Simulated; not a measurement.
# LiHg: the change of pressure with volume scale

Results calculated with an electronic-structure code, not measured. Periodic Kohn-Sham DFT of a crystal at fixed atoms, scaled to volume_scale times the given cell; pressure positive in compression, energy less spherical unpolarised free atoms, largest_vzz the field gradient of largest size among the nuclei.

The cell before it is scaled or strained (space group Pm-3m, No. 221):
```
CELL_PARAMETERS angstrom
3.28700 0.00000 0.00000
0.00000 3.28700 0.00000
0.00000 0.00000 3.28700
ATOMIC_POSITIONS crystal
Li 0.00000 0.00000 0.00000
Hg 0.50000 0.50000 0.50000
```

Settings of every row: method frozen-core PAW; functional PBE; relativity scalar; k mesh 12x12x12; filling fermi-dirac; smearing width 0.05 eV; wave cutoff 420 eV; paw set soft_2.

Atom start moment: 0 on all atoms.

Limits: no spin-orbit coupling on heavy atoms.

| row | volume scale | V (Å³/atom) | pressure (GPa) |
| --- | --- | --- | --- |
| 1 | 0.95 | 16.869 | 4.047 |
| 2 | 0.975 | 17.313 | 2.78 |
| 3 | 1 | 17.757 | 1.685 |
| 4 | 1.025 | 18.201 | ? |
| 5 | 1.05 | 18.645 | -0.064 |

Question: what pressure should row 4 give?

Worked fit of pressure. Take u = (V_r/V)^(2/3) − 1 with V_r = 17.535 Å³ an atom, which is twice the finite (Eulerian) strain; such expansions in the strain, on which the Birch-Murnaghan equation of state is built, carry the rest volume and the bulk modulus. The shown rows have u = 0.02615, 0.00853, -0.00835, -0.04009. Least squares give pressure = 2.2123 + 64.874 × u + 201.93 × u² GPa; a straight line predicts inner rows, each left out in turn, worse (root mean square 0.14 against 0.00078 GPa). All shown rows lie on it to the printed digit. The pressure vanishes at u = -0.0388, or V = 18.61 Å³ an atom, and there the bulk modulus at fixed shape and fractions is B = −V dP/dV = (2/3)(1 + u) dP/du = 31.5 GPa. The withheld row has u = -0.02455, so the fit gives 2.2123 + 64.874 × (-0.02455) + 201.93 × (-0.02455)² = 0.741 GPa.

The calculation gave 0.741 GPa. The fit meets it to the printed digit.

Timing: 5 timed runs behind this (inputs of 2 atoms) took 2.8 to 12 s of wall time each (median 3.2 s), on one thread of AMD EPYC 9R14 (Zen 4). Launch command: `dft run input.yaml --threads 1 --pin off --max-ram 2048MiB --backend cpu --events-out ev --progress --plain --runs-dir out`. The hosts were shared, so the times are rough. The program was a development build.
